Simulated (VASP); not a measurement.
The system is TiSe2.

```xyz
3
Lattice="3.5360 0.0000 0.0000 -1.7680 3.0623 0.0000 0.0000 0.0000 6.0040" Properties=species:S:1:pos:R:3 pbc="T T T"
Se    1.7680    1.0208    4.4718
Se    0.0000    2.0415    1.5322
Ti    0.0000    0.0000    0.0000
```

- Program: VASP 6.6.1
- Task: relaxation of cell and atoms
- Functional: PBE
- Potentials or basis: VASP PAW PBE potentials, release 64 (Se, Ti)
- Cutoff: 580 eV
- k mesh: 9 × 9 × 5
- Occupations: fermi-dirac, width 0.05 eV
- Spin: no spin polarisation

At the start: pressure 1.0 GPa; volume 21.67 Å³/atom.

Problem. How do energy, volume and symmetry change on relaxing?

Solution. Over 31 steps the energy falls by 8.3 meV/atom and the volume is 24.15 Å³/atom (+11.4 %); space group P-3m1 (No. 164, to 0.05 Å).

Step by step:
```
step  energy change (eV)  largest force (eV/Å)  pressure (GPa)  volume (Å³)
   1              0.0000                0.0474            1.00        65.01
   2             -0.0028                0.2175           -0.73        66.29
   3             -0.0038                0.1297           -0.17        65.86
   4             -0.0064                0.1256           -0.06        65.97
   5             -0.0103                0.1154            0.28        66.24
   6             -0.0089                0.0826            1.03        66.73
   7             -0.0111                0.1002            0.58        66.44
   8             -0.0130                0.1162            0.39        66.85
   9             -0.0167                0.1625           -0.17        68.08
  10             -0.0177                0.2522           -1.14        70.57
  11             -0.0184                0.2091           -0.74        69.49
  12             -0.0199                0.1784           -0.62        69.70
  13             -0.0232                0.0816           -0.25        70.33
  14             -0.0234                0.1205            0.54        71.58
  15             -0.0243                0.0273            0.18        70.99
  16             -0.0243                0.0227            0.15        70.96
  17             -0.0245                0.0165            0.11        71.14
  18             -0.0246                0.0012           -0.06        71.68
  19             -0.0246                0.0015           -0.09        71.80
  20             -0.0246                0.0080           -0.17        72.04
  21             -0.0246                0.0028           -0.13        71.88
  22             -0.0246                0.0017           -0.11        71.82
  23             -0.0247                0.0003           -0.07        72.01
  24             -0.0248                0.0085            0.01        72.50
  25             -0.0248                0.0087            0.01        72.48
  26             -0.0248                0.0053           -0.03        72.24
  27             -0.0248                0.0074            0.00        72.43
  28             -0.0248                0.0079            0.01        72.46
  29             -0.0249                0.0014           -0.03        72.48
  30             -0.0249                0.0003           -0.03        72.48
  31             -0.0249                0.0002            0.00        72.45
```

Final structure:
```cif
data_structure
_symmetry_space_group_name_H-M 'P 1'
_symmetry_Int_Tables_number 1
_cell_length_a 3.5299
_cell_length_b 3.5299
_cell_length_c 6.7137
_cell_angle_alpha 90.000
_cell_angle_beta 90.000
_cell_angle_gamma 120.000
_cell_volume 72.45
loop_
_atom_site_label
_atom_site_type_symbol
_atom_site_fract_x
_atom_site_fract_y
_atom_site_fract_z
_atom_site_occupancy
Se1 Se 0.66667 0.33333 0.76928 1
Se2 Se 0.33333 0.66667 0.23072 1
Ti1 Ti 0.00000 0.00000 0.00000 1
```

Caveat: this functional lacks dispersion, which binds the layers, so the pressure and a relaxed spacing across them are unreliable; the volume moved by +11 % from the deposited cell, more than functionals usually miss.

Cost: the PBE cell relaxation behind this (3 atoms in its input) needed 9.2 min (wall time) on one MPI rank of Intel Xeon Platinum 8375C (Ice Lake). Launch command: `mpirun -np 1 vasp_std > vasp.out`. The host was shared with other jobs.
